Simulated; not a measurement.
## Fe9Co7: computed properties

These are results of DFT PBE, scalar-relativistic, plane waves, PAW, not measurements.

Plane waves to 420 eV, a k mesh through Γ of 6×6×6 on the computed 16-atom cell and Gaussian smearing (0.10 eV); collinear spin from starting moments 3.08 3.08 3.08 3.08 3.08 3.08 3.08 3.08 2.71 2.01 2.02 2.01 2.01 2.02 2.02 2.02 μB.

The structure is relaxed at this level of theory with its symmetry kept. Whether it is the stable form of this composition wasn't checked.

Symmetry: Pm-3m, No. 221, cubic system. Conventional cell: a = 5.695 Å, b = 5.695 Å, c = 5.695 Å, α = 90.00°, β = 90.00°, γ = 90.00°. Fe (site symmetry 3m) has 7 Co at 2.46 to 2.47 Å and 1 Fe at 2.47 Å as nearest neighbours. Around Fe (site symmetry m-3m) lie 8 Fe at 2.47 Å. Around Co (site symmetry 4/mmm) lie 8 Fe at 2.47 Å. Co (site symmetry 4/mmm) has 8 Fe at 2.47 Å as nearest neighbours. Co (site symmetry m-3m) is surrounded by 8 Fe at 2.46 Å.

```
Volume per atom                                                   : 11.54 Å³
Formation energy from the elements' standard states (uncorrected) : -0.067 eV/atom
Kohn–Sham band gap                                                : none (metal)
Density of states at the Fermi level                              : 7.50 states/eV per cell
Löwdin character within 0.5 eV of the Fermi level                 : Fe 3d 58 %, Co 3d 31 %, unprojected 4 %
Total moment                                                      : 36.89 μB per cell
Site moments (μB; atoms counted from 1 over the whole cell)       : Fe (atom 1) 2.80, Fe (atom 2) 2.80, Fe (atom 3) 2.80, Fe (atom 4) 2.80, Fe (atom 5) 2.80, Fe (atom 6) 2.80, Fe (atom 7) 2.80, Fe (atom 8) 2.80, Fe (atom 9) 2.47, Co (atom 10) 1.83, Co (atom 11) 1.84, Co (atom 12) 1.83, Co (atom 13) 1.83, Co (atom 14) 1.84, Co (atom 15) 1.84, Co (atom 16) 1.84
```

Only parallel moments were tried here.

Only this magnetic start was tried.

Cost: 1 run of about 11 core-minutes, on Intel Xeon Processor @ 2.50GHz (Skylake/Cascade Lake) (shared hosts).